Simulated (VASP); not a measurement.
# GaAs (P6_3mc) in VASP: notebook

Runs on GaAs. Level: PBE. Tasks: single point.

All numbers are computed with VASP 6.6.1; they aren't measurements. Logs are shortened: lines on timing, memory, paths and dates and some standing lists are left out, and cuts for length are marked.

**1. The crystal as given**

Symmetry: P6_3mc, No. 186, hexagonal system. Conventional cell: a = 3.988 Å, b = 3.988 Å, c = 6.711 Å, α = 90.00°, β = 90.00°, γ = 120.00°. Around Ga (site symmetry 3m) lie 4 As at 2.46 to 2.49 Å. As (site symmetry 3m) has 4 Ga at 2.46 to 2.49 Å as nearest neighbours.

Measurements of this composition are mostly on another form, of space group No. 216.

**2. Single point, PBE**

Input file INCAR:

```
PREC = Accurate
ENCUT = 520
EDIFF = 1E-6
ISMEAR = 0
SIGMA = 0.02
LREAL = F
LASPH = T
NELM = 100
ALGO = Fast
ISIF = 2
LWAVE = F
LCHARG = T
GGA = PE
LELF = T
LVHAR = T
NBANDS = 26
```

Input file KPOINTS:

```
regular mesh
0
Gamma
  12 12 6
```

Input file POSCAR:

```
GaAs
1.0
    3.9884637499      0.0000000000      0.0000000000
   -1.9942318749      3.4541109295      0.0000000000
    0.0000000000      0.0000000000      6.7108214209
Ga As
2 2
Direct
    0.3333333333      0.6666666667      1.0013240699
    0.6666666667      0.3333333333      0.5013240699
    0.3333333333      0.6666666667      0.3726759301
    0.6666666667      0.3333333333      0.8726759301
```

Potentials or basis: VASP PAW PBE potentials, release 64 (Ga_d, As).

Command:

```sh
$ cat potpaw_PBE.64/Ga_d/POTCAR potpaw_PBE.64/As/POTCAR > POTCAR
$ mpirun -np 1 vasp_std > vasp.out
```

OUTCAR:

```text
PREC = Accurate
   ENCUT = 520
   EDIFF = 1E-6
   ISMEAR = 0
   LREAL = F
   LASPH = T
   NELM = 100
   ISIF = 2
   GGA = PE

 ion  position               nearest neighbor table
   1  0.333  0.667  0.001-   4 2.46   4 2.46   4 2.46   3 2.49
   2  0.667  0.333  0.501-   3 2.46   3 2.46   3 2.46   4 2.49
   3  0.333  0.667  0.373-   2 2.46   2 2.46   2 2.46   1 2.49
   4  0.667  0.333  0.873-   1 2.46   1 2.46   1 2.46   2 2.49

  LATTYP: Found a hexagonal cell.
 ALAT       =     3.9884637499
 C/A-ratio  =     1.6825579576

  Lattice vectors:

 A1 = (   3.9884637499,   0.0000000000,   0.0000000000)
 A2 = (  -1.9942318749,   3.4541109295,   0.0000000000)
 A3 = (   0.0000000000,   0.0000000000,   6.7108214209)

Analysis of symmetry for initial positions (statically):
=====================================================================
 Subroutine PRICEL returns:
 Original cell was already a primitive cell.

 Routine SETGRP: Setting up the symmetry group for a
 hexagonal supercell.

 Subroutine GETGRP returns: Found 12 space group operations
 (whereof  6 operations were pure point group operations)
 out of a pool of 24 trial point group operations.

The static configuration has the point symmetry C_3v.
 The point group associated with its full space group is C_6v.

Analysis of symmetry for dynamics (positions and initial velocities):
=====================================================================
 Subroutine PRICEL returns:
 Original cell was already a primitive cell.

 Routine SETGRP: Setting up the symmetry group for a
 hexagonal supercell.

 Subroutine GETGRP returns: Found 12 space group operations
 (whereof  6 operations were pure point group operations)
 out of a pool of 24 trial point group operations.

The dynamic configuration has the point symmetry C_3v.
 The point group associated with its full space group is C_6v.

 Subroutine INISYM returns: Found 12 space group operations
 (whereof  6 operations are pure point group operations),
 and found     1 'primitive' translations

----------------------------------------------------------------------------------------

                                     Primitive cell

  volume of cell :      92.4523

  direct lattice vectors                    reciprocal lattice vectors
     3.988463750  0.000000000  0.000000000     0.250723101  0.144755050  0.000000000
    -1.994231875  3.454110930  0.000000000     0.000000000  0.289510100  0.000000000
     0.000000000  0.000000000  6.710821421     0.000000000  0.000000000  0.149013055

  length of vectors
     3.988463750  3.988463750  6.710821421     0.289510100  0.289510100  0.149013055

  position of ions in fractional coordinates (direct lattice)
     0.333333333  0.666666667  0.001324070
     0.666666667  0.333333333  0.501324070
     0.333333333  0.666666667  0.372675930
     0.666666667  0.333333333  0.872675930

  ion indices of the primitive-cell ions
   primitive index   ion index
                 1           1
                 2           2
                 3           3
                 4           4

----------------------------------------------------------------------------------------

 KPOINTS: regular mesh

Automatic generation of k-mesh.
 Grid dimensions read from file:
 generate k-points for:   12   12    6

 Generating k-lattice:

  Cartesian coordinates                     Fractional coordinates (reciprocal lattice)
     0.020893592  0.012062921  0.000000000     0.083333333 -0.000000000  0.000000000
     0.000000000  0.024125842  0.000000000     0.000000000  0.083333333  0.000000000
     0.000000000  0.000000000  0.024835509     0.000000000  0.000000000  0.166666667

  Length of vectors
     0.024125842  0.024125842  0.024835509

  Shift w.r.t. Gamma in fractional coordinates (k-lattice)
     0.000000000  0.000000000  0.000000000

 Subroutine IBZKPT returns following result:
 ===========================================

 Found     76 irreducible k-points:

 Following reciprocal coordinates:
            Coordinates               Weight
  0.000000  0.000000  0.000000      1.000000
  0.083333 -0.000000  0.000000      6.000000
  0.166667  0.000000  0.000000      6.000000
  0.250000  0.000000  0.000000      6.000000
  0.333333  0.000000  0.000000      6.000000
  0.416667 -0.000000  0.000000      6.000000
[... 16 lines left out ...]
  0.250000  0.000000  0.166667     12.000000
  0.333333  0.000000  0.166667     12.000000
 [... further k-points ...]
   k-points           NKPTS =     76   k-points in BZ     NKDIM =     76   number of bands    NBANDS=     26
   number of dos      NEDOS =    301   number of ions     NIONS =      4
   total plane-waves  NPLWV =  45000
   dimension x,y,z NGX =    30 NGY =   30 NGZ =   50
   dimension x,y,z NGXF=    60 NGYF=   60 NGZF=  100
   ions per type =               2   2
   NGX,Y,Z   is equivalent  to a cutoff of  12.50, 12.50, 12.39 a.u.
   NGXF,Y,Z  is equivalent  to a cutoff of  25.01, 25.01, 24.77 a.u.
 SYSTEM =  unknown system
   PREC   = accura    normal or accurate (medium, high low for compatibility)
   ISTART =      0    job   : 0-new  1-cont  2-samecut
   ICHARG =      2    charge: 1-file 2-atom 10-const
   ISPIN  =      1    spin polarized calculation?
   LNONCOLLINEAR =      F non collinear calculations
   LSORBIT =      F    spin-orbit coupling
   LASPH  =      T    aspherical Exc in radial PAW
   ENCUT  =  520.0 eV  38.22 Ry    6.18 a.u.   7.42  7.42 12.48*2*pi/ulx,y,z
   NELM   =    100;   NELMIN=  2; NELMDL= -5     # of ELM steps
   EDIFF  = 0.1E-05   stopping-criterion for ELM
   LREAL  =      F    real-space projection
   EDIFFG = 0.1E-04   stopping-criterion for IOM
   NSW    =      0    number of steps for IOM
   IBRION =     -1    ionic relax: 0-MD 1-quasi-New 2-CG
   NFREE  =      0    steps in history (QN), initial steepest desc. (CG)
   ISIF   =      2    stress and relaxation
   ISYM   =      2    0-nonsym 1-usesym 2-fastsym
   POTIM  = 0.5000    time-step for ionic-motion
   TEBEG  =    0.0;   TEEND  =   0.0 temperature during run
   PSTRESS=    0.0 pullay stress
   NELECT =      36.0000    total number of electrons
   NUPDOWN=      -1.0000    fix difference up-down
   EMIN   =  10.00;   EMAX   =-10.00  energy-range for DOS
   EFERMI =   0.00;   METHOD = LEGACY
   ISMEAR =     0;   SIGMA  =   0.02  broadening in eV -4-tet -1-fermi 0-gaus
   EFERMI_NEDOS =   21; number of points for ismear=-14 and -15
   IALGO  =     68    algorithm
   IMIX   =      4    mixing-type and parameters
     AMIX     =   0.40;   BMIX     =  1.00
     AMIX_MAG =   1.60;   BMIX_MAG =  1.00
  volume/ion in A,a.u.               =      23.11       155.97
  Fermi-wavevector in a.u.,A,eV,Ry     =   1.195464  2.259099 19.444547  1.429134
  Thomas-Fermi vector in A             =   2.331429
   LORBIT       =      0    0 simple, 1 ext, 2 COOP (PROOUT), +10 PAW based schemes
   GGA     = PE    functional components
   LHFCALC =     F    Hartree Fock is set to
   AEXX    =    0.0000 exact exchange contribution
   IVDW    =     0    specifies the selected vdW correction
   LEPSILON=     F    determine dielectric tensor
   LRPA    =     F    only Hartree local field effects (RPA)
 non-spin polarized calculation
 RMM-DIIS sequential band-by-band and
 Gauss-broadening in eV      SIGMA  =   0.02
  energy-cutoff  :      520.00
  volume of cell :       92.45
 maximum number of plane-waves:      2539
 NGX is ok and might be reduce to    30
   NGX = 15   NGY = 15   NGZ = 25

 number of electron      35.9999991 magnetization

 Free energy of the ion-electron system (eV)
  ---------------------------------------------------
  ext. energy  EPLUGINS =         0.00000000
  ---------------------------------------------------
  free energy    TOTEN  =       -16.48171841 eV

  energy without entropy =      -16.48171841  energy(sigma->0) =      -16.48171841

 E-fermi :   4.0197     XC(G=0):  -9.4827

 val. band max:        3.8600129053   @ k =   0.0000   0.0000   0.0000
 cond. band min:       4.1272642490   @ k =   0.0000   0.0000   0.0000
 fundamental gap:      0.2672513437
 Fermi energy:         4.0197134788

 k-point     1 :       0.0000    0.0000    0.0000
  band No.  band energies     occupation
      1     -11.1205      2.00000
      2     -11.0544      2.00000
      3     -11.0520      2.00000
      4     -11.0520      2.00000
      5     -11.0407      2.00000
      6     -11.0407      2.00000
[... 18 lines left out ...]
     25       9.1976      0.00000
     26      11.1319      0.00000

 k-point     2 :       0.0833   -0.0000    0.0000
  band No.  band energies     occupation
      1     -11.1231      2.00000
      2     -11.0580      2.00000
      3     -11.0528      2.00000
      4     -11.0505      2.00000
      5     -11.0387      2.00000
      6     -11.0385      2.00000
[... 18 lines left out ...]
     25       9.4772      0.00000
     26      11.1760      0.00000

 k-point     3 :       0.1667    0.0000    0.0000
  band No.  band energies     occupation
      1     -11.1299      2.00000
      2     -11.0735      2.00000
      3     -11.0488      2.00000
      4     -11.0465      2.00000
      5     -11.0335      2.00000
      6     -11.0328      2.00000
[... 18 lines left out ...]
     25      10.2242      0.00000
     26      10.3060      0.00000

 k-point     4 :       0.2500    0.0000    0.0000
  band No.  band energies     occupation
      1     -11.1389      2.00000
      2     -11.0934      2.00000
      3     -11.0437      2.00000
      4     -11.0419      2.00000
      5     -11.0267      2.00000
      6     -11.0252      2.00000
[... 18 lines left out ...]
     25      10.7302      0.00000
     26      11.1980      0.00000
[... 496 lines left out ...]
      1     -11.1265      2.00000
      2     -11.0780      2.00000
      3     -11.0471      2.00000
      4     -11.0457      2.00000
      5     -11.0345      2.00000
      6     -11.0337      2.00000
[... 18 lines left out ...]
     25      10.0274      0.00000
     26      10.6677      0.00000

 k-point    23 :       0.2500    0.0000    0.1667
  band No.  band energies     occupation
      1     -11.1360      2.00000
      2     -11.0967      2.00000
      3     -11.0424      2.00000
      4     -11.0409      2.00000
      5     -11.0277      2.00000
      6     -11.0265      2.00000
[... 18 lines left out ...]
     25      10.6897      0.00000
     26      11.1487      0.00000

 k-point    24 :       0.3333    0.0000    0.1667
  band No.  band energies     occupation
      1     -11.1449      2.00000
      2     -11.1148      2.00000
      3     -11.0380      2.00000
      4     -11.0369      2.00000
      5     -11.0215      2.00000
      6     -11.0198      2.00000
[... 18 lines left out ...]
     25      11.3823      0.00000
     26      12.0571      0.00000

 [... further k-points ...]

------------------------ aborting loop because EDIFF is reached ----------------------------------------

  FORCE on cell =-STRESS in cart. coord.  units (eV):
  Direction    XX          YY          ZZ          XY          YZ          ZX
  --------------------------------------------------------------------------------------
  -------------------------------------------------------------------------------------
  Total        1.5055379      1.5055379      0.1142274      0.0000000      0.0000000      0.0000000
  in kB       26.0906356     26.0906356      1.9795357      0.0000000      0.0000000      0.0000000
  external PRESSURE =      18.0536023 kB  Pullay stress =       0.0000000 kB

 VOLUME and BASIS-vectors are now :
 -----------------------------------------------------------------------------
  energy-cutoff  :      520.00
  volume of cell :       92.45
      direct lattice vectors                 reciprocal lattice vectors
     3.988463750  0.000000000  0.000000000     0.250723101  0.144755050  0.000000000
    -1.994231875  3.454110930  0.000000000     0.000000000  0.289510100  0.000000000
     0.000000000  0.000000000  6.710821421     0.000000000  0.000000000  0.149013055

 POSITION                                       TOTAL-FORCE (eV/Angst)
 -----------------------------------------------------------------------------------
     -0.00000      2.30274      0.00889         0.000000     -0.000000      0.000980
      1.99423      1.15137      3.36430        -0.000000      0.000000      0.000980
     -0.00000      2.30274      2.50096         0.000000      0.000000     -0.000980
      1.99423      1.15137      5.85637         0.000000      0.000000     -0.000980
 -----------------------------------------------------------------------------------
    total drift:                               -0.000000     -0.000000     -0.000153

  FREE ENERGIE OF THE ION-ELECTRON SYSTEM (eV)
  ---------------------------------------------------
  free  energy   TOTEN  =       -16.4817184138 eV

  energy  without entropy=      -16.4817184138  energy(sigma->0) =      -16.48171841
```

Wall time 2.9 min (1 thread of Intel Xeon Platinum 8559C (Emerald Rapids), shared host); peak memory 0.31 GiB.

What came out:

```yaml
Free_energy: -16.4817 eV
Pressure: 1.8 GPa
Band_gap_on_the_k_mesh: 0.27 eV, direct
```

Levels at points of the mesh, in eV from the valence-band top:
| k point | band 15 | band 16 | band 17 | band 18 | band 19 | band 20 | band 21 | band 22 |
| --- | --- | --- | --- | --- | --- | --- | --- | --- |
| (0.00, 0.00, 0.00) | -1.16 | -0.34 | 0.00 | 0.00 | 0.27 | 0.84 | 3.52 | 3.52 |
| (0.50, 0.00, 0.00) | -4.08 | -2.63 | -2.43 | -1.23 | 1.40 | 2.14 | 3.62 | 4.51 |
| (0.00, 0.00, 0.50) | -0.66 | -0.66 | -0.66 | -0.66 | 1.49 | 1.49 | 4.31 | 4.31 |
| (0.50, 0.00, 0.50) | -2.29 | -2.29 | -2.04 | -2.04 | 1.18 | 1.18 | 2.88 | 2.88 |

**3. Single point, PBE**

This run uses another cell than the first one, of 24.91 Å³/atom, 1.078 times its volume.

Input file INCAR:

```
SYSTEM = GaAs
ALGO = Fast
EDIFF = 1E-6
ENCUT = 520
GGA = PE
ISIF = 2
ISMEAR = 0
LASPH = .TRUE.
LCHARG = .FALSE.
LREAL = .FALSE.
LWAVE = .FALSE.
NBANDS = 26
NELM = 100
PREC = Accurate
SIGMA = 0.02
```

Input file KPOINTS:

```
k-points
0
G
  12 12 6
  0 0 0
```

Input file POSCAR:

```
GaAs
1.0
    4.1706778298      0.0000000000      0.0000000000
   -2.0853389149      3.6119129516      0.0000000000
    0.0000000000      0.0000000000      6.6143667074
Ga As
2 2
Direct
    0.3333333333      0.6666666667      0.9976098212
    0.6666666667      0.3333333333      0.4976098212
    0.3333333333      0.6666666667      0.3763901788
    0.6666666667      0.3333333333      0.8763901788
```

Potentials or basis: VASP PAW PBE potentials, release 64 (Ga_d, As).

Command:

```sh
$ cat potpaw_PBE.64/Ga_d/POTCAR potpaw_PBE.64/As/POTCAR > POTCAR
$ mpirun -np 1 vasp_std > vasp.out
```

Run time: 2.6 min. Hardware: 1 thread of Intel Xeon Platinum 8559C (Emerald Rapids), shared host; peak memory 0.33 GiB.

The run converged. Its results:

```
Free energy            : -16.4370 eV
Pressure               : -2.4 GPa
Band gap on the k mesh : 0.05 eV, direct
```

Stress tensor (GPa, compression positive):
```
-3.66  0.00  0.00
 0.00 -3.66  0.00
 0.00  0.00  0.20
```

Levels at points of the mesh, in eV from the valence-band top:
```tsv
k point	band 14	band 15	band 16	band 17	band 18	band 19	band 20	band 21	band 22	band 23
(0.00, 0.00, 0.00)	-1.22	-1.22	-0.12	0.00	0.00	0.05	0.19	3.39	3.39	4.17
(0.50, 0.00, 0.00)	-5.41	-3.60	-2.48	-2.03	-1.02	1.26	2.18	4.04	4.56	5.78
(0.00, 0.00, 0.50)	-3.90	-0.69	-0.69	-0.69	-0.69	0.99	0.99	4.18	4.18	4.18
(0.50, 0.00, 0.50)	-6.26	-1.87	-1.87	-1.77	-1.77	1.34	1.34	3.08	3.08	6.70
```

A k mesh can miss the band edges.
